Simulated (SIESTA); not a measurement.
PbO (Litharge):

```xyz
4
Lattice="3.9900 0.0000 0.0000 0.0000 3.9900 0.0000 0.0000 0.0000 5.0100" Properties=species:S:1:pos:R:3 pbc="T T T"
Pb    1.9950    0.0000    3.8076
Pb    0.0000    1.9950    1.2024
O     1.9950    1.9950    0.0000
O     0.0000    0.0000    0.0000
```

Base run:

- Program: SIESTA 5.4.2
- Functional: PBEsol
- Potentials or basis: PseudoDojo 0.4 standard (PBEsol files)
- Basis: DZP (energy shift 0.003 Ry; two zetas on semicore shells)
- Grid cutoff: 800 Ry
- Energy shift: 0.003 Ry
- k mesh: 7 × 7 × 6
- Occupations: fermi-dirac, width 0.05 eV
- Spin: no spin polarisation

Its results: band gap on the k mesh 1.32 eV, indirect (least direct gap 2.21 eV); pressure 1.9 GPa; largest force 0.139 eV/Å.

Task: After a change of settings the same cell gave: band gap on the k mesh 1.38 eV, indirect (least direct gap 2.25 eV); pressure 2.6 GPa; largest force 0.095 eV/Å. Which change was it?
A. functional from PBEsol to LDA; potentials or basis from PseudoDojo 0.4 standard (PBEsol files) to PseudoDojo 0.4 standard (LDA files)
B. functional from PBEsol to PBE; potentials or basis from PseudoDojo 0.4 standard (PBEsol files) to PseudoDojo 0.4 standard (PBE files)
C. functional from PBEsol to AM05
D. functional from PBEsol to BLYP; potentials or basis from PseudoDojo 0.4 standard (PBEsol files) to PseudoDojo 0.4 standard (PBE files)

Result: C.

Caveats: spin-orbit coupling is left out, which as a rule narrows the gap of such compounds by several tenths of an eV; the basis of atomic orbitals isn't converged, which shifts pressures, moduli and gaps; an odd mesh through Γ misses points on the zone boundary, where band edges often lie (some runs); the potentials were made for another functional, which shifts forces and pressure (some runs); the mesh misses the band edges, which the band path finds closer together (some runs).

Not every run made on this cell is shown here.

Timing: 6 timed runs behind this (inputs of 4 atoms) took 80 s to 4.1 min of wall time each (median 1.8 min), on one thread of various Intel Xeon processors. Of these: AM05 band structure, 80 s; PBE band structure, 82 s; BLYP band structure, 84 s; PBEsol single point, 2.2 min; LDA band structure, 4.1 min. Launch command of the longest: `siesta < PbO.fdf > PbO.out 2>&1`. This isn't a like-for-like benchmark. The hosts were shared, so the times are rough.
